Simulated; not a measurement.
Input for the program (plane-wave DFT, PAW):

```yaml
crystal:
  lattice:
    - [2.7600040905, 0.0, 0.0]
    - [-1.3800020452, 2.3902336569, 0.0]
    - [0.0, 0.0, 4.2286561219]
  atoms:
    - { symbol: Li, position: [0.0, 0.0, 0.5] }
    - { symbol: Pt, position: [0.6666666667, 0.3333333333, 0.0] }
basis:
  ecutwfc: 420
kpoints:
  mp_grid: { grid: [18, 18, 10] }
hamiltonian:
  xc: pbesol
scf:
  occupations: { method: gaussian, width: 0.1 }
output:
  forces: true
  stress: true
  eigenvalues: true
relax:
  adjacent_minimum: "off"
  f_tol: 0.005
  max_steps: 50
  cell: { stress_tol: 0.05 }
```

Launched with
```bash
dft run input.yaml --threads 1 --pin off --max-ram 2560MiB --backend cpu --events-out ev --progress --plain --runs-dir out
```

Method: DFT PBEsol, scalar-relativistic, plane waves, PAW.

Abridged output (final results; tables in files aren't shown):

```
SCF 6 converged in 6 iterations: F = -12587.955705 eV  dr2 = 1.98e-14
SCF converged after 6 iterations
Free energy (F): -12587.955705 eV
Harris-Foulkes:  -12587.955705 eV  (|F-HF|=1.82e-12)
Internal energy: -12587.951054 eV  (E = F + TS)
E sigma→0 (E₀):  -12587.953380 eV
Entropy (-TS):   -0.004651 eV (-2.326 meV/atom)
Fermi energy:    14.230090 eV
--- Per-component energies (eV) ---
  E_band       = -341.250495
  E_kinetic    = 661.957697
  E_local      = -2392.979530  (includes V_loc(G=0)·N_el)
  E_nonlocal   = 169.475236
  E_hartree    = 920.578147
  E_xc         = -271.849717
  E_vxc        = -317.347330  (∫ρ·V_xc dr)
  E_paw        = -9336.189348  (= ΣΔE_a)
  E_vpaw       = -303.513040  (= ΣTr[D̂ρ^β])
  E_aug_tail   = 0.000183  (compensation charges beyond the density's cutoff)
  E_ewald      = -2339.230702
  E_core_change = 0.286981  (= ΣΔE_core)
  E_smearing   = -0.004651  (= −TS)
--- Forces (eV/Å), atoms counted from 1 ---
  atom   1  Li     0.00000000     0.00000000     0.00000000
  atom   2  Pt     0.00000000     0.00000000     0.00000000
--- Stress (GPa, compression-positive) ---
        0.008977       0.000000       0.000000
        0.000000       0.008977       0.000000
        0.000000       0.000000       0.003933
  P = ⅓ Tr σ = 0.0073 GPa (0.073 kbar)
--- Band table (eV; the first three rows and the last of 222) ---
  k-point 0: bands = ["-84.1611", "-38.1985", "-38.1985", "-38.1949", "-30.7946", "5.7771", "9.3992", "10.8315", "10.8315", "13.2928", "13.2928", "14.4123", "21.4635", "29.9978", "31.0631"]
  k-point 1: bands = ["-84.1611", "-38.1985", "-38.1985", "-38.1952", "-30.7942", "5.7962", "9.4555", "10.8328", "10.8328", "13.2870", "13.2870", "14.1485", "21.8296", "29.9593", "31.0658"]
  k-point 2: bands = ["-84.1611", "-38.1985", "-38.1985", "-38.1959", "-30.7930", "5.8461", "9.6285", "10.8362", "10.8362", "13.2721", "13.2721", "13.4971", "22.7824", "29.8565", "31.0412"]
  k-point 221: bands = ["-84.1277", "-38.5131", "-38.5118", "-38.1298", "-30.7388", "10.1323", "10.3672", "10.5156", "10.6010", "12.2818", "16.8816", "19.4508", "20.0346", "20.7991", "21.8444"]
--- Relaxed structure (5 steps of the walk, 4 accepted, 1 SCFs on fresh bases) ---
  F+E_penalty+E_count = -12587.95570541 eV   max|allowed force component| = 1.272e-17 eV/Å   (the final SCF, on the basis selected at the relaxed cell)
  cell:  # Å, volume = 26.9402 Å³
    - [2.71958986, 0.0, 0.0]
    - [-1.35979493, 2.35523391, 0.0]
    - [0.0, 0.0, 4.20594294]
  atoms:
    - { symbol: Li, position: [0.0, 0.0, 0.5] }
    - { symbol: Pt, position: [0.66666666, 0.33333333, 0.0] }
```

The relaxation met its thresholds.

Spin–orbit coupling is left out, which can shift energies with elements as heavy as these.

The PBEsol cell relaxation behind this (2 atoms in its input) took 57 s of wall time on one thread (processor not recorded). The program was a development build.
